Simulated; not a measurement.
Input file:

```yaml
crystal:
  lattice:
    - [3.1429869705, -3.2198548657, 0.0]
    - [3.1429869705, 3.2198548657, 0.0]
    - [0.0, 0.0, 3.01452656]
  atoms:
    - { symbol: Al, position: [0.5, 0.5, 0.5] }
    - { symbol: Sb, position: [0.0, 0.0, 0.0] }
    - { symbol: O, position: [0.68922426, 0.68922426, 0.0] }
    - { symbol: O, position: [0.79804821, 0.20195179, 0.5] }
    - { symbol: O, position: [0.20195179, 0.79804821, 0.5] }
    - { symbol: O, position: [0.31077574, 0.31077574, 0.0] }
basis:
  ecutwfc: 420
kpoints:
  mp_grid: { grid: [4, 4, 6] }
hamiltonian:
  xc: pbe
scf:
  occupations: { method: gaussian, width: 0.1 }
output:
  forces: true
  stress: true
  eigenvalues: true
relax:
  adjacent_minimum: "off"
  f_tol: 0.05
  max_steps: 80
  cell: { stress_tol: 0.5 }
```

Run as
```bash
dft run input.yaml --threads 1 --pin off --max-ram 2560MiB --backend cpu --events-out ev --progress --plain --runs-dir out
```

All numbers below come from DFT PBE, scalar-relativistic, plane waves, PAW.

Part of what the program printed, abridged:

```
Pseudopotentials: kind: paw
Pseudopotential: Al, paw, valence charge 3, recommended cutoff 420 eV (normal)
Pseudopotential: Sb, paw, valence charge 15, recommended cutoff 420 eV (normal)
Pseudopotential: O, paw, valence charge 6, recommended cutoff 420 eV (normal)
Functional definition: PBE
Crystal: 6 atoms, lattice volume = 61.014 Å³
Basis set: ecut = 420 eV, 1187 PW (Γ), exchange–correlation on 64×64×48 points (8 copies of the dense FFT grid, shifted against one another)
Bands: 27, of which v1, the nominal top of the filled ones, is band 21 counted from 1 (20 counted from 0)
Symmetry: 8 space group operations
Space group: Cmmm (ITA 65), of the structure as read, at distance tolerance 3.9e-5 Å
k-points: 28 of 96
Initial density: superposition of atomic densities (neutral atoms: chi_scale 0, normalization atom), corrected by the library's trained network
Initial wavefunctions: pseudopotential atomic-orbital guess
Functional: x = pbe(κ = 0.804, μ = 0.21951497), c = pbe(β = 0.06672455)
SCF iter   1: F=—  HF=-9293.944709 eV  |F-HF|=—  |Δ(HF+E_count)|=         —  Δρ=2.96e-3  dr2=7.32e-3  ethr=1.77e-3  ⟨swp⟩=5.5  Hψ=3579  notcnv=0  defer=9
SCF iter   2: F=—  HF=-9293.943700 eV  |F-HF|=—  |Δ(HF+E_count)|=   1.01e-3  Δρ=1.55e-3  dr2=9.69e-4  ethr=1.74e-5  ⟨swp⟩=2.7  Hψ=1496  notcnv=0  defer=10
SCF iter   3: F=—  HF=-9293.943711 eV  |F-HF|=—  |Δ(HF+E_count)|=   1.17e-5  Δρ=5.75e-4  dr2=2.11e-4  ethr=2.31e-6  ⟨swp⟩=2.0  Hψ=979  notcnv=0  defer=10
SCF iter   4: F=—  HF=-9293.943768 eV  |F-HF|=—  |Δ(HF+E_count)|=   5.67e-5  Δρ=1.63e-4  dr2=9.62e-6  ethr=5.02e-7  ⟨swp⟩=2.0  Hψ=1022  notcnv=0  defer=10
SCF iter   5: F=—  HF=-9293.943792 eV  |F-HF|=—  |Δ(HF+E_count)|=   2.37e-5  Δρ=6.36e-5  dr2=1.79e-6  ethr=2.29e-8  ⟨swp⟩=2.0  Hψ=1176  notcnv=0  defer=10
SCF iter   6: F=—  HF=-9293.943792 eV  |F-HF|=—  |Δ(HF+E_count)|=   5.64e-8  Δρ=1.73e-5  dr2=1.08e-7  ethr=4.25e-9  ⟨swp⟩=2.0  Hψ=1048  notcnv=0  defer=10
SCF iter   7: F=-9293.943792 eV  HF=-9293.943792 eV  |F-HF|=4.80e-9  |Δ(HF+E_count)|=   9.50e-8  Δρ=6.41e-6  dr2=2.29e-8  ethr=2.38e-10  ⟨swp⟩=8.5  Hψ=3288  notcnv=0
SCF 1 converged in 7 iterations: F = -9293.943792 eV  dr2 = 2.29e-8
relax step   1: F+E_penalty+E_count = -9293.94379194 eV  Δ(F+E_penalty+E_count) = +0.000e0 eV  max|allowed force component| = 3.168e-1 eV/Å  Δτ_max = 0.0000 Å  P = +8.873 GPa  Ω = 61.014 Å³  (7 SCF iters, dr2 threshold 1.00e-7 eV, accepted)
Crystal: 6 atoms, lattice volume = 62.586 Å³
Basis set: ecut = 420 eV, 1215 PW (Γ), exchange–correlation on 64×64×48 points (8 copies of the dense FFT grid, shifted against one another)
Initial density: handed on by an earlier stage of this run
Initial wavefunctions: those handed on with the density
SCF iter   1: F=—  HF=-9293.998278 eV  |F-HF|=—  |Δ(HF+E_count)|=         —  Δρ=6.46e-3  dr2=2.00e-2  ethr=4.76e-5  ⟨swp⟩=1.4  Hψ=3741  notcnv=0
SCF iter   2: F=—  HF=-9293.993126 eV  |F-HF|=—  |Δ(HF+E_count)|=   5.15e-3  Δρ=2.28e-3  dr2=2.80e-3  ethr=4.76e-5  ⟨swp⟩=2.4  Hψ=1088  notcnv=0
SCF iter   3: F=—  HF=-9293.992597 eV  |F-HF|=—  |Δ(HF+E_count)|=   5.29e-4  Δρ=5.72e-4  dr2=1.62e-4  ethr=6.66e-6  ⟨swp⟩=2.1  Hψ=1097  notcnv=0
SCF iter   4: F=—  HF=-9293.992655 eV  |F-HF|=—  |Δ(HF+E_count)|=   5.77e-5  Δρ=7.91e-5  dr2=3.61e-6  ethr=3.86e-7  ⟨swp⟩=2.8  Hψ=1298  notcnv=0
SCF iter   5: F=-9293.992658 eV  HF=-9293.992658 eV  |F-HF|=1.09e-7  |Δ(HF+E_count)|=   3.66e-6  Δρ=2.16e-5  dr2=2.46e-7  ethr=8.60e-9  ⟨swp⟩=2.2  Hψ=1196  notcnv=0
SCF iter   6: F=-9293.992659 eV  HF=-9293.992659 eV  |F-HF|=4.54e-9  |Δ(HF+E_count)|=   1.79e-7  Δρ=3.91e-6  dr2=8.98e-9  ethr=5.86e-10  ⟨swp⟩=2.5  Hψ=2930  notcnv=0
SCF 2 converged in 6 iterations: F = -9293.992659 eV  dr2 = 8.98e-9
relax step   2: F+E_penalty+E_count = -9293.99265856 eV  Δ(F+E_penalty+E_count) = -4.887e-2 eV  max|allowed force component| = 1.319e-1 eV/Å  Δτ_max = 0.0075 Å  P = +2.343 GPa  Ω = 62.586 Å³  energy of the carried Pulay correction = -7.844e-3 eV  (6 SCF iters, dr2 threshold 6.00e-7 eV, accepted)
Crystal: 6 atoms, lattice volume = 63.249 Å³
Basis set: ecut = 420 eV, 1227 PW (Γ), exchange–correlation on 64×64×48 points (8 copies of the dense FFT grid, shifted against one another)
SCF iter   1: F=—  HF=-9293.996469 eV  |F-HF|=—  |Δ(HF+E_count)|=         —  Δρ=2.14e-3  dr2=2.67e-3  ethr=6.92e-6  ⟨swp⟩=2.0  Hψ=3609  notcnv=0
SCF iter   2: F=—  HF=-9293.995798 eV  |F-HF|=—  |Δ(HF+E_count)|=   6.71e-4  Δρ=8.28e-4  dr2=4.43e-4  ethr=6.36e-6  ⟨swp⟩=2.5  Hψ=1113  notcnv=0
SCF iter   3: F=—  HF=-9293.995716 eV  |F-HF|=—  |Δ(HF+E_count)|=   8.24e-5  Δρ=1.91e-4  dr2=2.06e-5  ethr=1.06e-6  ⟨swp⟩=2.1  Hψ=1072  notcnv=0
SCF iter   4: F=—  HF=-9293.995720 eV  |F-HF|=—  |Δ(HF+E_count)|=   4.64e-6  Δρ=3.29e-5  dr2=6.92e-7  ethr=4.91e-8  ⟨swp⟩=2.6  Hψ=1272  notcnv=0
SCF iter   5: F=-9293.995721 eV  HF=-9293.995721 eV  |F-HF|=1.52e-8  |Δ(HF+E_count)|=   5.65e-7  Δρ=6.93e-6  dr2=2.58e-8  ethr=1.65e-9  ⟨swp⟩=2.0  Hψ=1106  notcnv=0
SCF iter   6: F=-9293.995721 eV  HF=-9293.995721 eV  |F-HF|=8.37e-11  |Δ(HF+E_count)|=   2.20e-8  Δρ=1.79e-6  dr2=1.63e-9  ethr=6.15e-11  ⟨swp⟩=2.0  Hψ=2241  notcnv=0
SCF 3 converged in 6 iterations: F = -9293.995721 eV  dr2 = 1.63e-9
relax step   3: F+E_penalty+E_count = -9293.99572093 eV  Δ(F+E_penalty+E_count) = -3.062e-3 eV  max|allowed force component| = 2.310e-2 eV/Å  Δτ_max = 0.0068 Å  P = +0.144 GPa  Ω = 63.249 Å³  energy of the carried Pulay correction = -1.109e-2 eV  (6 SCF iters, dr2 threshold 6.00e-7 eV, accepted)
Crystal: 6 atoms, lattice volume = 63.343 Å³
Basis set: ecut = 420 eV, 1235 PW (Γ), exchange–correlation on 64×64×48 points (8 copies of the dense FFT grid, shifted against one another)
SCF iter   1: F=—  HF=-9293.995644 eV  |F-HF|=—  |Δ(HF+E_count)|=         —  Δρ=5.00e-4  dr2=1.09e-4  ethr=2.54e-7  ⟨swp⟩=2.9  Hψ=3610  notcnv=0
SCF iter   2: F=—  HF=-9293.995635 eV  |F-HF|=—  |Δ(HF+E_count)|=   9.41e-6  Δρ=2.28e-4  dr2=2.30e-5  ethr=2.54e-7  ⟨swp⟩=2.2  Hψ=1102  notcnv=0
SCF iter   3: F=—  HF=-9293.995631 eV  |F-HF|=—  |Δ(HF+E_count)|=   3.81e-6  Δρ=3.90e-5  dr2=9.20e-7  ethr=5.48e-8  ⟨swp⟩=2.4  Hψ=1136  notcnv=0
SCF iter   4: F=-9293.995631 eV  HF=-9293.995631 eV  |F-HF|=1.49e-8  |Δ(HF+E_count)|=   1.48e-7  Δρ=7.22e-6  dr2=2.52e-8  ethr=2.19e-9  ⟨swp⟩=2.6  Hψ=1198  notcnv=0
SCF iter   5: F=-9293.995631 eV  HF=-9293.995631 eV  |F-HF|=5.62e-10  |Δ(HF+E_count)|=   1.85e-8  Δρ=1.30e-6  dr2=8.66e-10  ethr=6.01e-11  ⟨swp⟩=2.4  Hψ=1276  notcnv=0
SCF iter   6: F=-9293.995631 eV  HF=-9293.995631 eV  |F-HF|=1.46e-11  |Δ(HF+E_count)|=  7.60e-10  Δρ=3.33e-7  dr2=6.52e-11  ethr=2.06e-12  ⟨swp⟩=1.0  Hψ=2222  notcnv=0
SCF 4 converged in 6 iterations: F = -9293.995631 eV  dr2 = 6.52e-11
relax step   4: F+E_penalty+E_count = -9293.99563104 eV  Δ(F+E_penalty+E_count) = +8.990e-5 eV  max|allowed force component| = 3.444e-2 eV/Å  Δτ_max = 0.0014 Å  P = -0.089 GPa  Ω = 63.343 Å³  energy of the carried Pulay correction = -1.155e-2 eV  (6 SCF iters, dr2 threshold 6.00e-7 eV, accepted)
Initial wavefunctions: pseudopotential atomic-orbital guess (no wavefunctions were taken with the density)
SCF iter   1: F=—  HF=-9294.009743 eV  |F-HF|=—  |Δ(HF+E_count)|=         —  Δρ=4.60e-4  dr2=1.55e-5  ethr=1.93e-7  ⟨swp⟩=3.1  Hψ=5473  notcnv=0
SCF iter   2: F=—  HF=-9294.010027 eV  |F-HF|=—  |Δ(HF+E_count)|=   2.84e-4  Δρ=2.22e-4  dr2=2.97e-6  ethr=3.68e-8  ⟨swp⟩=2.0  Hψ=1051  notcnv=0
SCF iter   3: F=—  HF=-9294.010117 eV  |F-HF|=—  |Δ(HF+E_count)|=   8.99e-5  Δρ=3.74e-5  dr2=1.23e-7  ethr=7.06e-9  ⟨swp⟩=2.0  Hψ=1204  notcnv=0
SCF iter   4: F=-9294.010119 eV  HF=-9294.010119 eV  |F-HF|=3.06e-9  |Δ(HF+E_count)|=   1.99e-6  Δρ=1.63e-6  dr2=6.79e-10  ethr=2.92e-10  ⟨swp⟩=2.0  Hψ=1152  notcnv=0
SCF iter   5: F=-9294.010119 eV  HF=-9294.010119 eV  |F-HF|=2.33e-10  |Δ(HF+E_count)|=   3.00e-9  Δρ=4.71e-7  dr2=9.85e-11  ethr=1.62e-12  ⟨swp⟩=2.1  Hψ=1198  notcnv=0
SCF iter   6: F=-9294.010119 eV  HF=-9294.010119 eV  |F-HF|=0.00e0  |Δ(HF+E_count)|=  2.58e-10  Δρ=7.57e-8  dr2=3.32e-12  ethr=1.00e-12  ⟨swp⟩=2.1  Hψ=2047  notcnv=0
SCF 5 converged in 6 iterations: F = -9294.010119 eV  dr2 = 3.32e-12
Crystal: 6 atoms, lattice volume = 63.465 Å³
SCF iter   1: F=—  HF=-9294.009844 eV  |F-HF|=—  |Δ(HF+E_count)|=         —  Δρ=5.51e-4  dr2=1.53e-4  ethr=3.72e-7  ⟨swp⟩=2.0  Hψ=3578  notcnv=0
SCF iter   2: F=—  HF=-9294.009823 eV  |F-HF|=—  |Δ(HF+E_count)|=   2.11e-5  Δρ=2.66e-4  dr2=3.43e-5  ethr=3.65e-7  ⟨swp⟩=1.9  Hψ=968  notcnv=0
SCF iter   3: F=—  HF=-9294.009817 eV  |F-HF|=—  |Δ(HF+E_count)|=   6.66e-6  Δρ=4.27e-5  dr2=8.77e-7  ethr=8.17e-8  ⟨swp⟩=2.0  Hψ=1015  notcnv=0
SCF iter   4: F=-9294.009817 eV  HF=-9294.009817 eV  |F-HF|=1.86e-8  |Δ(HF+E_count)|=   1.82e-7  Δρ=8.20e-6  dr2=3.18e-8  ethr=2.09e-9  ⟨swp⟩=2.4  Hψ=1125  notcnv=0
SCF iter   5: F=-9294.009817 eV  HF=-9294.009817 eV  |F-HF|=4.66e-10  |Δ(HF+E_count)|=   2.33e-8  Δρ=1.69e-6  dr2=1.75e-9  ethr=7.57e-11  ⟨swp⟩=2.2  Hψ=1173  notcnv=0
SCF iter   6: F=-9294.009817 eV  HF=-9294.009817 eV  |F-HF|=1.46e-11  |Δ(HF+E_count)|=  9.60e-10  Δρ=4.93e-7  dr2=1.19e-10  ethr=4.18e-12  ⟨swp⟩=1.0  Hψ=2106  notcnv=0
SCF 6 converged in 6 iterations: F = -9294.009817 eV  dr2 = 1.19e-10
relax step   6: F+E_penalty+E_count = -9294.00981685 eV  Δ(F+E_penalty+E_count) = +3.018e-4 eV  max|allowed force component| = 8.203e-3 eV/Å  Δτ_max = 0.0022 Å  P = +0.021 GPa  Ω = 63.465 Å³  energy of the carried Pulay correction = -6.235e-4 eV  (6 SCF iters, dr2 threshold 6.00e-7 eV, accepted)
SCF iter   1: F=—  HF=-9294.010426 eV  |F-HF|=—  |Δ(HF+E_count)|=         —  Δρ=6.89e-5  dr2=9.75e-8  ethr=1.34e-7  ⟨swp⟩=3.2  Hψ=5559  notcnv=0
SCF iter   2: F=—  HF=-9294.010461 eV  |F-HF|=—  |Δ(HF+E_count)|=   3.43e-5  Δρ=3.48e-5  dr2=2.37e-8  ethr=2.32e-10  ⟨swp⟩=2.1  Hψ=1311  notcnv=0
SCF iter   3: F=-9294.010468 eV  HF=-9294.010468 eV  |F-HF|=5.09e-8  |Δ(HF+E_count)|=   7.52e-6  Δρ=3.19e-6  dr2=7.73e-10  ethr=5.65e-11  ⟨swp⟩=2.0  Hψ=1106  notcnv=0
SCF iter   4: F=-9294.010468 eV  HF=-9294.010468 eV  |F-HF|=2.91e-10  |Δ(HF+E_count)|=   5.09e-8  Δρ=4.48e-7  dr2=4.78e-11  ethr=1.84e-12  ⟨swp⟩=3.0  Hψ=1559  notcnv=0
SCF iter   5: F=-9294.010468 eV  HF=-9294.010468 eV  |F-HF|=7.28e-12  |Δ(HF+E_count)|=  3.06e-10  Δρ=8.00e-8  dr2=1.91e-12  ethr=1.00e-12  ⟨swp⟩=1.0  Hψ=756  notcnv=0
SCF iter   6: F=-9294.010468 eV  HF=-9294.010468 eV  |F-HF|=0.00e0  |Δ(HF+E_count)|=  5.46e-12  Δρ=1.19e-8  dr2=8.84e-14  ethr=1.00e-12  ⟨swp⟩=1.0  Hψ=756  notcnv=0
SCF iter   7: F=-9294.010468 eV  HF=-9294.010468 eV  |F-HF|=1.82e-12  |Δ(HF+E_count)|=    0.00e0  Δρ=6.06e-9  dr2=1.61e-14  ethr=1.00e-12  ⟨swp⟩=1.0  Hψ=1641  notcnv=0
SCF 7 converged in 7 iterations: F = -9294.010468 eV  dr2 = 1.61e-14
SCF converged after 7 iterations
Free energy (F): -9294.010468 eV
Harris-Foulkes:  -9294.010468 eV  (|F-HF|=1.82e-12)
Internal energy: -9294.010468 eV  (E = F + TS)
E sigma→0 (E₀):  -9294.010468 eV
Fermi energy:    9.627976 eV
--- Per-component energies (eV) ---
  E_band       = -147.602803
  E_kinetic    = 941.525501
  E_local      = -2987.886812  (includes V_loc(G=0)·N_el)
  E_nonlocal   = 572.117753
  E_hartree    = 1244.374917
  E_xc         = -474.641261
  E_vxc        = -504.232819  (∫ρ·V_xc dr)
  E_paw        = -5685.401928  (= ΣΔE_a)
  E_vpaw       = -657.886000  (= ΣTr[D̂ρ^β])
  E_aug_tail   = 0.009747  (compensation charges beyond the density's cutoff)
  E_ewald      = -2904.108385
  E_smearing   =  0.000000  (= −TS)
--- Forces (eV/Å), atoms counted from 1 ---
  atom   1  Al     0.00000000     0.00000000     0.00000000
  atom   2  Sb     0.00000000     0.00000000     0.00000000
  atom   3  O     -0.00818292     0.00000000     0.00000000
  atom   4  O      0.00000000    -0.00537265     0.00000000
  atom   5  O      0.00000000     0.00537265     0.00000000
  atom   6  O      0.00818292     0.00000000     0.00000000
--- Stress (GPa, compression-positive) ---
        0.120678       0.000000       0.000000
        0.000000       0.013069       0.000000
        0.000000       0.000000      -0.050827
  P = ⅓ Tr σ = 0.0276 GPa (0.276 kbar)
--- Band table (eV; the first three rows and the last of 28) ---
  k-point 0: bands = ["-20.3809", "-20.2015", "-20.1863", "-20.0457", "-20.0288", "-11.2778", "-9.1611", "-8.2825", "-7.9238", "-0.3622", "4.2052", "4.2154", "4.2426", "4.7862", "5.7462", "6.5518", "6.9833", "7.0299", "7.9269", "8.1693", "8.8390", "10.4169", "14.2278", "15.9415", "16.2686", "18.5336", "19.2930"]
  k-point 1: bands = ["-20.3155", "-20.2601", "-20.1781", "-20.0454", "-20.0432", "-11.0333", "-8.9217", "-8.2123", "-8.0118", "-0.3654", "3.6561", "4.4105", "4.4357", "5.0278", "5.2883", "5.5270", "6.1231", "6.4373", "7.8009", "8.0695", "8.5854", "11.6198", "15.5301", "16.4185", "17.0784", "18.4417", "19.7061"]
  k-point 2: bands = ["-20.3739", "-20.2083", "-20.1369", "-20.0785", "-20.0382", "-10.3662", "-8.4092", "-8.3833", "-8.0667", "-0.4006", "2.7470", "3.6861", "4.2946", "4.9840", "5.2421", "5.2473", "5.4769", "5.6912", "7.4159", "7.6370", "7.8827", "13.0410", "16.6853", "17.7933", "18.3925", "19.2811", "20.0691"]
  k-point 27: bands = ["-20.4309", "-20.1900", "-20.0958", "-20.0821", "-20.0330", "-9.5822", "-8.6190", "-8.2633", "-8.1107", "-1.1564", "1.2124", "2.1807", "3.7660", "5.5525", "5.7645", "5.7986", "6.0495", "7.4250", "7.7110", "7.7702", "8.1818", "12.4372", "15.1511", "17.1794", "18.4591", "19.4094", "20.9582"]
--- Relaxed structure (5 steps of the walk, 5 accepted, 2 SCFs on fresh bases) ---
  F+E_penalty+E_count = -9294.01046832 eV   max|allowed force component| = 8.183e-3 eV/Å   (the final SCF, on the basis selected at the relaxed cell)
  cell:  # Å, volume = 63.4649 Å³
    - [3.17632459, -3.27560467, 0.0]
    - [3.17632459, 3.27560467, 0.0]
    - [0.0, 0.0, 3.04991037]
  atoms:
    - { symbol: Al, position: [0.5, 0.5, 0.5] }
    - { symbol: Sb, position: [0.0, 0.0, 0.0] }
    - { symbol: O, position: [0.68816425, 0.68816425, 0.0] }
    - { symbol: O, position: [0.79836692, 0.20163307, 0.5] }
    - { symbol: O, position: [0.20163307, 0.79836692, 0.5] }
    - { symbol: O, position: [0.31183574, 0.31183574, 0.0] }
```

The relaxation met its thresholds.

The run took 22 s on 1 thread of Arm Neoverse V2, with other jobs on the host, peak memory 0.35 GiB.

The k mesh is coarse.